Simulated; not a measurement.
The system is LaGe3Rh.

```
La Rh Ge
1.0
    -2.21609    2.21609    5.05065
     2.21609   -2.21609    5.05065
     2.21609    2.21609   -5.05065
La Rh Ge
1 1 3
Direct
  0.57868 0.57868 0.00000
  0.23888 0.23888 0.00000
  0.00038 0.00038 0.00000
  0.84193 0.34193 0.50000
  0.34193 0.84193 0.50000
```

The cell is a database's computed one.

| Item | Value |
| --- | --- |
| Program | unnamed code |
| Task | relaxation of cell and atoms |
| Functional | PBEsol |
| Potentials or basis | built-in PAW |
| Cutoff | 420 eV (not typed: the program's choice for these potentials) |
| k mesh | 7 × 7 × 7 |
| Occupations | fermi-dirac, width 0.05 eV |
| Spin | no spin polarisation |

At the start: volume 19.84 Å³/atom.

How do energy, volume and symmetry change on relaxing?

It ends after 5 steps and the volume is 19.38 Å³/atom (-2.3 %); space group I4mm (No. 107, to 0.05 Å).

The path:
| step | energy change (eV) | largest force (eV/Å) | volume (Å³) |
| --- | --- | --- | --- |
| 1 | 0.0000 | 0.0603 | 99.22 |
| 2 | -0.0152 | 0.0493 | 95.89 |
| 3 | -0.0189 | 0.0100 | 96.94 |
| 4 | -0.0189 | 0.0049 | 96.90 |
| 5 | -0.0184 | 0.0048 | 96.90 |

Final structure:
```cif
data_structure
_symmetry_space_group_name_H-M 'P 1'
_symmetry_Int_Tables_number 1
_cell_length_a 5.8921
_cell_length_b 5.8921
_cell_length_c 5.8921
_cell_angle_alpha 136.142
_cell_angle_beta 136.142
_cell_angle_gamma 63.761
_cell_volume 96.90
loop_
_atom_site_label
_atom_site_type_symbol
_atom_site_fract_x
_atom_site_fract_y
_atom_site_fract_z
_atom_site_occupancy
La1 La 0.57943 0.57943 0.00000 1
Rh1 Rh 0.23844 0.23844 0.00000 1
Ge1 Ge 0.99974 0.99974 0.00000 1
Ge2 Ge 0.84209 0.34209 0.50000 1
Ge3 Ge 0.34209 0.84209 0.50000 1
```

Caveat: the plane-wave basis is chosen anew once the cell has moved, so the energies of steps on either side of that aren't comparable; the PAW data sets come from PBE, with cores solved anew for the run's functional, which leaves a small shift of forces and pressure.

Cost: the PBEsol cell relaxation behind this (5 atoms in its input) needed 54 s of wall time on 2 threads of Arm Neoverse V2, with a peak memory of 0.48 GiB. Launch command: `dft run input.yaml --threads 2 --pin off --max-ram 5632MiB --backend cpu --events-out ev --progress --plain --runs-dir out`. The host was shared, and the program was a development build.
